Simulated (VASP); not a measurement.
# FeS2 (Pa-3) in VASP: single point with HSE06

Aim: the single point of FeS2 with HSE06.

Everything below comes from runs of VASP 6.6.1. Logs are shortened: lines on timing, memory, paths and dates and some standing lists are left out, and cuts for length are marked.

### 1 The cell of the first run

It takes space group Pa-3 (No. 205, cubic). Conventional cell: a = 5.418 Å, b = 5.418 Å, c = 5.418 Å, α = 90.00°, β = 90.00°, γ = 90.00°. Fe (site symmetry -3) has 6 S at 2.26 Å within 3.0 Å. Within 2.9 Å of S (site symmetry 3) lie 1 S at 2.16 Å and 3 Fe at 2.26 Å.

### 2 Single point, HSE06

POSCAR

```
FeS2
1.0
    5.4178000000      0.0000000000      0.0000000000
    0.0000000000      5.4178000000      0.0000000000
    0.0000000000      0.0000000000      5.4178000000
Fe S
4 8
Direct
    0.0000000000      0.0000000000      0.0000000000
    0.5000000000      0.0000000000      0.5000000000
    0.5000000000      0.5000000000      0.0000000000
    0.0000000000      0.5000000000      0.5000000000
    0.3848200000      0.3848200000      0.3848200000
    0.1151800000      0.6151800000      0.8848200000
    0.8848200000      0.1151800000      0.6151800000
    0.6151800000      0.8848200000      0.1151800000
    0.6151800000      0.6151800000      0.6151800000
    0.8848200000      0.3848200000      0.1151800000
    0.1151800000      0.8848200000      0.3848200000
    0.3848200000      0.1151800000      0.8848200000
```

INCAR.step1

```
SYSTEM = FeS2
  PREC = Accurate
  ENCUT = 520
  EDIFF = 1E-5
  ISMEAR = 0
  SIGMA = 0.01
  LREAL = .FALSE.
  LASPH = .TRUE.
  NELM = 120
  ALGO = Normal
  ISIF = 2
  LWAVE = .TRUE.
  LCHARG = .FALSE.
  NBANDS = 52
  GGA = PE
  GGA_COMPAT = .FALSE.
  LUSENCCL = .FALSE.
```

INCAR.step2

```
SYSTEM = FeS2
  PREC = Accurate
  ENCUT = 520
  EDIFF = 1E-6
  ISMEAR = 0
  SIGMA = 0.01
  LREAL = .FALSE.
  LASPH = .TRUE.
  NELM = 120
  ALGO = Normal
  ISIF = 2
  LWAVE = .FALSE.
  LCHARG = .FALSE.
  GGA = PE
  LHFCALC = .TRUE.
  HFSCREEN = 0.2079
  PRECFOCK = Fast
  NBANDS = 52
  ISTART = 1
  GGA_COMPAT = .FALSE.
  LUSENCCL = .FALSE.
```

KPOINTS

```
regular mesh
0
G
  3 3 3
  0 0 0
```

Potentials or basis: VASP PAW PBE potentials, release 64 (Fe, S).

The run is started by

```bash
> cat potpaw_PBE.64/Fe/POTCAR potpaw_PBE.64/S/POTCAR > POTCAR
> cp INCAR.step1 INCAR
> mpirun -np 1 vasp_std > vasp.out
> cp INCAR.step2 INCAR
> mpirun -np 1 vasp_std > vasp.out
```

OUTCAR:

```text
SYSTEM = FeS2
   PREC = Accurate
   ENCUT = 520
   EDIFF = 1E-6
   ISMEAR = 0
   LREAL = .FALSE.
   LASPH = .TRUE.
   NELM = 120
   ISIF = 2
   GGA = PE
   LHFCALC = .TRUE.
   HFSCREEN = 0.2079
   PRECFOCK = Fast
   ISTART = 1

 ion  position               nearest neighbor table
   1  0.000  0.000  0.000-   6 2.26   7 2.26   8 2.26  10 2.26  11 2.26  12 2.26
   2  0.500  0.000  0.500-   5 2.26   7 2.26   8 2.26   9 2.26  11 2.26  12 2.26
   3  0.500  0.500  0.000-   5 2.26   6 2.26   8 2.26   9 2.26  10 2.26  12 2.26
   4  0.000  0.500  0.500-   5 2.26   6 2.26   7 2.26   9 2.26  10 2.26  11 2.26
   5  0.385  0.385  0.385-   9 2.16   3 2.26   4 2.26   2 2.26
   6  0.115  0.615  0.885-  10 2.16   3 2.26   4 2.26   1 2.26
   7  0.885  0.115  0.615-  11 2.16   2 2.26   4 2.26   1 2.26
   8  0.615  0.885  0.115-  12 2.16   2 2.26   3 2.26   1 2.26
   9  0.615  0.615  0.615-   5 2.16   3 2.26   4 2.26   2 2.26
  10  0.885  0.385  0.115-   6 2.16   3 2.26   4 2.26   1 2.26
  11  0.115  0.885  0.385-   7 2.16   2 2.26   4 2.26   1 2.26
  12  0.385  0.115  0.885-   8 2.16   2 2.26   3 2.26   1 2.26

  LATTYP: Found a simple cubic cell.
 ALAT       =     5.4178000000

  Lattice vectors:

 A1 = (   5.4178000000,   0.0000000000,   0.0000000000)
 A2 = (   0.0000000000,   5.4178000000,   0.0000000000)
 A3 = (   0.0000000000,   0.0000000000,   5.4178000000)

Analysis of symmetry for initial positions (statically):
=====================================================================
 Subroutine PRICEL returns:
 Original cell was already a primitive cell.

 Routine SETGRP: Setting up the symmetry group for a
 simple cubic supercell.

 Subroutine GETGRP returns: Found 24 space group operations
 (whereof  6 operations were pure point group operations)
 out of a pool of 48 trial point group operations.

The static configuration has the point symmetry S_6 .
 The point group associated with its full space group is T_h .

Analysis of symmetry for dynamics (positions and initial velocities):
=====================================================================
 Subroutine PRICEL returns:
 Original cell was already a primitive cell.

 Routine SETGRP: Setting up the symmetry group for a
 simple cubic supercell.

 Subroutine GETGRP returns: Found 24 space group operations
 (whereof  6 operations were pure point group operations)
 out of a pool of 48 trial point group operations.

The dynamic configuration has the point symmetry S_6 .
 The point group associated with its full space group is T_h .

 Subroutine INISYM returns: Found 24 space group operations
 (whereof  6 operations are pure point group operations),
 and found     1 'primitive' translations

----------------------------------------------------------------------------------------

                                     Primitive cell

  volume of cell :     159.0263

  direct lattice vectors                    reciprocal lattice vectors
     5.417800000  0.000000000  0.000000000     0.184576765  0.000000000  0.000000000
     0.000000000  5.417800000  0.000000000     0.000000000  0.184576765  0.000000000
     0.000000000  0.000000000  5.417800000     0.000000000  0.000000000  0.184576765

  length of vectors
     5.417800000  5.417800000  5.417800000     0.184576765  0.184576765  0.184576765

  position of ions in fractional coordinates (direct lattice)
     0.000000000  0.000000000  0.000000000
     0.500000000  0.000000000  0.500000000
     0.500000000  0.500000000  0.000000000
     0.000000000  0.500000000  0.500000000
     0.384820000  0.384820000  0.384820000
     0.115180000  0.615180000  0.884820000
     0.884820000  0.115180000  0.615180000
     0.615180000  0.884820000  0.115180000
     0.615180000  0.615180000  0.615180000
     0.884820000  0.384820000  0.115180000
     0.115180000  0.884820000  0.384820000
     0.384820000  0.115180000  0.884820000

  ion indices of the primitive-cell ions
   primitive index   ion index
                 1           1
                 2           2
                 3           3
                 4           4
                 5           5
                 6           6
                 7           7
                 8           8
                 9           9
                10          10
                11          11
                12          12

----------------------------------------------------------------------------------------

 KPOINTS: regular mesh

Automatic generation of k-mesh.
 Grid dimensions read from file:
 generate k-points for:    3    3    3

 Generating k-lattice:

  Cartesian coordinates                     Fractional coordinates (reciprocal lattice)
     0.061525588  0.000000000  0.000000000     0.333333333  0.000000000  0.000000000
     0.000000000  0.061525588  0.000000000     0.000000000  0.333333333  0.000000000
     0.000000000  0.000000000  0.061525588     0.000000000  0.000000000  0.333333333

  Length of vectors
     0.061525588  0.061525588  0.061525588

  Shift w.r.t. Gamma in fractional coordinates (k-lattice)
     0.000000000  0.000000000  0.000000000

 Subroutine IBZKPT returns following result:
 ===========================================

 Found      4 irreducible k-points:

 Following reciprocal coordinates:
            Coordinates               Weight
  0.000000  0.000000  0.000000      1.000000
  0.333333  0.000000  0.000000      6.000000
  0.333333  0.333333  0.000000     12.000000
  0.333333  0.333333  0.333333      8.000000
   k-points           NKPTS =      4   k-points in BZ     NKDIM =     27   number of bands    NBANDS=     52
   number of dos      NEDOS =    301   number of ions     NIONS =     12
   total plane-waves  NPLWV =  64000
   dimension x,y,z NGX =    40 NGY =   40 NGZ =   40
   dimension x,y,z NGXF=    80 NGYF=   80 NGZF=   80
   ions per type =               4   8
   NGX,Y,Z   is equivalent  to a cutoff of  12.27, 12.27, 12.27 a.u.
   NGXF,Y,Z  is equivalent  to a cutoff of  24.55, 24.55, 24.55 a.u.
 SYSTEM =  FeS2
   PREC   = accura    normal or accurate (medium, high low for compatibility)
   ISTART =      1    job   : 0-new  1-cont  2-samecut
   ICHARG =      0    charge: 1-file 2-atom 10-const
   ISPIN  =      1    spin polarized calculation?
   LNONCOLLINEAR =      F non collinear calculations
   LSORBIT =      F    spin-orbit coupling
   LASPH  =      T    aspherical Exc in radial PAW
   ENCUT  =  520.0 eV  38.22 Ry    6.18 a.u.  10.07 10.07 10.07*2*pi/ulx,y,z
   NELM   =    120;   NELMIN=  2; NELMDL=  0     # of ELM steps
   EDIFF  = 0.1E-05   stopping-criterion for ELM
   LREAL  =      F    real-space projection
   EDIFFG = 0.1E-04   stopping-criterion for IOM
   NSW    =      0    number of steps for IOM
   IBRION =     -1    ionic relax: 0-MD 1-quasi-New 2-CG
   NFREE  =      0    steps in history (QN), initial steepest desc. (CG)
   ISIF   =      2    stress and relaxation
   ISYM   =      3    0-nonsym 1-usesym 2-fastsym
   POTIM  = 0.5000    time-step for ionic-motion
   TEBEG  =    0.0;   TEEND  =   0.0 temperature during run
   PSTRESS=    0.0 pullay stress
   NELECT =      80.0000    total number of electrons
   NUPDOWN=      -1.0000    fix difference up-down
   EMIN   =  10.00;   EMAX   =-10.00  energy-range for DOS
   EFERMI =   0.00;   METHOD = LEGACY
   ISMEAR =     0;   SIGMA  =   0.01  broadening in eV -4-tet -1-fermi 0-gaus
   EFERMI_NEDOS =   21; number of points for ismear=-14 and -15
   IALGO  =     38    algorithm
   IMIX   =      1    mixing-type and parameters
     AMIX     =   0.40;   BMIX     =  1.00
     AMIX_MAG =   1.60;   BMIX_MAG =  1.00
  volume/ion in A,a.u.               =      13.25        89.43
  Fermi-wavevector in a.u.,A,eV,Ry     =   1.302013  2.460447 23.065097  1.695237
  Thomas-Fermi vector in A             =   2.433109
   LORBIT       =      0    0 simple, 1 ext, 2 COOP (PROOUT), +10 PAW based schemes
   GGA     = PE    functional components
   LHFCALC =     T    Hartree Fock is set to
   PRECFOCK=fast      Normal, Fast or Accurate (Low or Medium for compatibility)
   ENCUT4O =  -1.0   cutoff for four orbital integrals eV
   NKREDX  =     1    reduce k-point grid by
   NKREDY  =     1    reduce k-point grid by
   NKREDZ  =     1    reduce k-point grid by
   AEXX    =    0.2500 exact exchange contribution
   HFSCREEN=    0.2079 screening length (either q_TF or 0.3 A-1)
   HFSCREENC=   0.2079 screening length for correlation (either q_TF or 0.3 A-1)
   ENCUTFOCK=  -1.0 apply spherical cutoff to Coloumb kernel
   IVDW    =     0    specifies the selected vdW correction
   LEPSILON=     F    determine dielectric tensor
   LRPA    =     F    only Hartree local field effects (RPA)
 non-spin polarized calculation
 Gauss-broadening in eV      SIGMA  =   0.01
  energy-cutoff  :      520.00
  volume of cell :      159.03
 maximum number of plane-waves:      4337
  NGX = 24; NGY = 24; NGZ = 24

 number of electron      79.9999983 magnetization

 Free energy of the ion-electron system (eV)
  ---------------------------------------------------
  ext. energy  EPLUGINS =         0.00000000
  ---------------------------------------------------
  free energy    TOTEN  =       -92.84642960 eV

  energy without entropy =      -92.84642960  energy(sigma->0) =      -92.84642960

 E-fermi :   6.5808     XC(G=0):  -9.7436

 val. band max:        6.5076419141   @ k =   0.0000   0.0000   0.0000
 cond. band min:       8.7656504677   @ k =   0.0000   0.0000   0.0000
 fundamental gap:      2.2580085537
 Fermi energy:         6.5807799799

 k-point     1 :       0.0000    0.0000    0.0000
  band No.  band energies     occupation
      1     -11.1721      2.00000
      2      -8.8437      2.00000
      3      -8.8437      2.00000
      4      -8.8437      2.00000
      5      -6.1738      2.00000
      6      -6.1738      2.00000
[... 44 lines left out ...]
     51      12.8426      0.00000
     52      12.8426      0.00000
[... 163 lines left out ...]
     51      11.7212      0.00000
     52      11.7212      0.00000

------------------------ aborting loop because EDIFF is reached ----------------------------------------

  FORCE on cell =-STRESS in cart. coord.  units (eV):
  Direction    XX          YY          ZZ          XY          YZ          ZX
  --------------------------------------------------------------------------------------
  -------------------------------------------------------------------------------------
  Total       -1.0364804     -1.0364804     -1.0364804     -0.0000000      0.0000000      0.0000000
  in kB      -10.4424587    -10.4424587    -10.4424587     -0.0000000      0.0000000      0.0000000
  external PRESSURE =     -10.4424587 kB  Pullay stress =       0.0000000 kB

 VOLUME and BASIS-vectors are now :
 -----------------------------------------------------------------------------
  energy-cutoff  :      520.00
  volume of cell :      159.03
      direct lattice vectors                 reciprocal lattice vectors
     5.417800000  0.000000000  0.000000000     0.184576765  0.000000000  0.000000000
     0.000000000  5.417800000  0.000000000     0.000000000  0.184576765  0.000000000
     0.000000000  0.000000000  5.417800000     0.000000000  0.000000000  0.184576765

 POSITION                                       TOTAL-FORCE (eV/Angst)
 -----------------------------------------------------------------------------------
      0.00000      0.00000      0.00000         0.000000      0.000000      0.000000
      2.70890      0.00000      2.70890         0.000000      0.000000      0.000000
      2.70890      2.70890      0.00000         0.000000      0.000000      0.000000
      0.00000      2.70890      2.70890         0.000000      0.000000      0.000000
      2.08488      2.08488      2.08488         0.539569      0.539569      0.539569
      0.62402      3.33292      4.79378        -0.539569     -0.539569      0.539569
      4.79378      0.62402      3.33292         0.539569     -0.539569     -0.539569
      3.33292      4.79378      0.62402        -0.539569      0.539569     -0.539569
      3.33292      3.33292      3.33292        -0.539569     -0.539569     -0.539569
      4.79378      2.08488      0.62402         0.539569      0.539569     -0.539569
      0.62402      4.79378      2.08488        -0.539569      0.539569      0.539569
      2.08488      0.62402      4.79378         0.539569     -0.539569      0.539569
 -----------------------------------------------------------------------------------
    total drift:                                0.000025     -0.000012     -0.000001

  FREE ENERGIE OF THE ION-ELECTRON SYSTEM (eV)
  ---------------------------------------------------
  free  energy   TOTEN  =       -92.8464296019 eV

  energy  without entropy=      -92.8464296019  energy(sigma->0) =      -92.84642960
```

Wall time 15 min (1 × NVIDIA H100 80GB with 1 thread of Intel Xeon Platinum 8481C at 2.70GHz (Sapphire Rapids), shared host); peak memory 1.2 GiB.

Results:

```yaml
Free_energy: -92.8464 eV
Pressure: -1.0 GPa
Largest_force: 0.935 eV/Å
Band_gap_on_the_k_mesh: 2.26 eV
```

Forces in eV/Å, atoms in the order of the input:
```
Fe   0.000  0.000  0.000
Fe   0.000  0.000  0.000
Fe   0.000  0.000  0.000
Fe   0.000  0.000  0.000
S    0.540  0.540  0.540
S   -0.540 -0.540  0.540
S    0.540 -0.540 -0.540
S   -0.540  0.540 -0.540
S   -0.540 -0.540 -0.540
S    0.540  0.540 -0.540
S   -0.540  0.540  0.540
S    0.540 -0.540  0.540
```

Levels at points of the mesh, in eV from the valence-band top:
| k point | band 37 | band 38 | band 39 | band 40 | band 41 | band 42 | band 43 | band 44 |
| --- | --- | --- | --- | --- | --- | --- | --- | --- |
| (0.00, 0.00, 0.00) | -0.40 | 0.00 | 0.00 | 0.00 | 2.26 | 3.77 | 3.77 | 3.77 |

Caveat: the PAW data sets were made with another functional, which shifts forces and pressure a little.
